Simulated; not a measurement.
A relaxed cell of Mg₅Se is given with its symmetry left out. It was relaxed at this level from a Materials Project cell.

Computed with an electronic-structure code, DFT PBE, scalar-relativistic, plane waves, PAW. Cutoff 420 eV, Γ-centred mesh, Gaussian smearing, no spin polarisation.

```cif
data_structure
_symmetry_space_group_name_H-M 'P 1'
_symmetry_Int_Tables_number 1
_cell_length_a 5.6243
_cell_length_b 5.6243
_cell_length_c 7.8964
_cell_angle_alpha 105.893
_cell_angle_beta 105.893
_cell_angle_gamma 35.968
_cell_volume 140.50
loop_
_atom_site_label
_atom_site_type_symbol
_atom_site_fract_x
_atom_site_fract_y
_atom_site_fract_z
_atom_site_occupancy
Mg1 Mg 0.97671 0.97671 0.06092 1
Mg2 Mg 0.66194 0.66194 0.89521 1
Mg3 Mg 0.34425 0.34425 0.70793 1
Mg4 Mg 0.04833 0.04833 0.54509 1
Mg5 Mg 0.71946 0.71946 0.32768 1
Se1 Se 0.41598 0.41598 0.29651 1
```

Energies over the elements count from the elements' standard structures at the same level, with no fitted energy shifts.

**Question.** What space group does it have?

**Answer.** Cm (No. 8). Conventional cell: a = 10.699 Å, b = 3.473 Å, c = 7.896 Å, β = 106.7°. Mg on its first site is surrounded by 2 Se at 2.76 Å and 7 Mg at 3.19–3.32 Å; Mg on its second site is surrounded by 11 Mg at 3.19–3.47 Å and 2 Se at 3.94 Å; around Mg on its third site lie 1 Mg at 3.06 Å, 11 Mg at 3.24–3.47 Å and 1 Se at 3.55 Å; Se is surrounded by 6 Mg at 2.70–2.79 Å, 1 Mg at 3.18 Å, 2 Se at 3.47 Å, 1 Mg at 3.55 Å and 2 Mg at 3.94 Å; 2 more sites not described.

**Question.** What is its formation energy per atom?

**Answer.** −0.21 eV/atom. A negative formation energy is needed for stability but isn't enough: competing phases decide.

**Question.** Is it a metal?

**Answer.** Yes, bands cross the Fermi level on the 12×12×6 mesh.

The last run used a 12×12×6 mesh (in the run's order of axes) for its 6-atom cell and Gaussian smearing of 0.10 eV. The reference form of Se is held partly by dispersion forces, which this level lacks. A structure relaxed within its symmetry needn't be a true minimum.

Wall-clock times with 6 atoms in the input, where recorded: PBE single point, 27 s; PBE cell relaxation, 29 min. They ran on one thread of Intel Xeon at 2.5 GHz (Skylake/Cascade Lake). Launch command: `dft run input.yaml --threads 1 --pin off --max-ram 2560MiB --backend cpu --events-out ev --progress --plain --runs-dir out`. Each time covers all that its run computed. The hosts were shared, so the times are rough. The program was a development build.
